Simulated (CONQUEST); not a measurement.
## Ti3AlN under changes of volume

One of the cells (13.956 Å³/atom); the others are scaled copies at fixed shape and fractional positions:

```
Ti Al N
1.0
     4.11701    0.00000    0.00000
     0.00000    4.11701    0.00000
     0.00000    0.00000    4.11701
Ti Al N
3 1 1
Direct
  0.50000 0.50000 0.00000
  0.00000 0.50000 0.50000
  0.50000 0.00000 0.50000
  0.00000 0.00000 0.00000
  0.50000 0.50000 0.50000
```

The cell comes from a database or a generator and needn't be the stable form of this composition.

```yaml
Program: CONQUEST 1.3
Functional: PBE
Potentials_or_basis: PseudoDojo NC PBE, DZP, grid of 48 × 48 × 48 points
k_mesh: 7 × 7 × 7
Occupations: fermi-dirac, width 0.05 eV
Spin: no spin polarisation
```

| volume (Å³/atom) | energy over the lowest point (meV/atom) | pressure (GPa) |
| --- | --- | --- |
| 13.119 | 50.53 | 15.8 |
| 13.398 | ? | ? |
| 13.677 | 12.13 | 6.9 |
| 13.956 | 2.71 | 3.6 |
| 14.236 | 0.00 | -0.2 |
| 14.515 | 3.30 | -3.4 |
| 14.794 | 11.44 | -5.8 |

Question: What does the run at 13.398 Å³/atom give?

Answer: Energy over the lowest point 27.53 meV/atom; pressure 10.9 GPa.

Worked out: A Birch-Murnaghan fit of order 3 (a polynomial in V^(-2/3)) to the other rows has its minimum at 14.23 Å³/atom with B0 = V·E''(V) = 171 GPa (rough, since the energies scatter). It gives 27.69 meV/atom at 13.398 Å³/atom, against the run's 27.53, and -dE/dV = 11.0 GPa, against 10.9.

Energies are extrapolated to zero smearing.

Caveats: the basis of atomic orbitals isn't converged, which shifts pressures, moduli and gaps.

Time and hardware: 7 timed runs behind this (PBE equation of state) took 5.2 to 5.6 min of wall time each (median 5.4 min), on one thread of Intel Xeon Platinum 8259CL (Skylake/Cascade Lake). Launch command: `OMP_NUM_THREADS=1 Conquest`. The hosts were shared with other jobs, which can slow a run.
